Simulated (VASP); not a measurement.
## HfPt under changes of volume

One of the cells (17.186 Å³/atom); the others are scaled copies at fixed shape and fractional positions:

```
Pt Hf
1.0
     3.25139    0.00000    0.00000
     0.00000    3.25139    0.00000
     0.00000    0.00000    3.25139
Pt Hf
1 1
Direct
  0.50000 0.50000 0.50000
  0.00000 0.00000 0.00000
```

```yaml
Program: VASP 6.6.1
Functional: PBE
Potentials_or_basis: VASP PAW PBE potentials, release 64 (Pt, Hf_pv)
Cutoff: 520 eV
k_mesh: 8 × 8 × 8
Occupations: fermi-dirac, width 0.05 eV
Spin: no spin polarisation
```

```tsv
volume (Å³/atom)	energy over the lowest point (meV/atom)	pressure (GPa)
15.838	262.36	38.2
16.175	?	?
16.512	129.43	25.4
17.186	44.63	14.9
17.523	17.72	10.4
17.860	0.00	6.2
```

Problem. What does the run at 16.175 Å³/atom give?

Solution. Energy over the lowest point 189.27 meV/atom; pressure 31.5 GPa.

Worked out: A Birch-Murnaghan fit of order 3 (a polynomial in V^(-2/3)) to the other rows has no minimum within the range. It gives 189.32 meV/atom at 16.175 Å³/atom, against the run's 189.27, and -dE/dV = 31.5 GPa, against 31.5.

Energies are extrapolated to zero smearing.

Run times: 6 timed runs behind this (PBE equation of state; inputs of 2 atoms) needed 9.1 to 11 s of wall time each (median 10 s), on one MPI rank of AMD EPYC 9R45 (Zen 5). Launch command: `mpirun -np 1 vasp_std > vasp.out`. The hosts were shared with other jobs, which can slow a run.
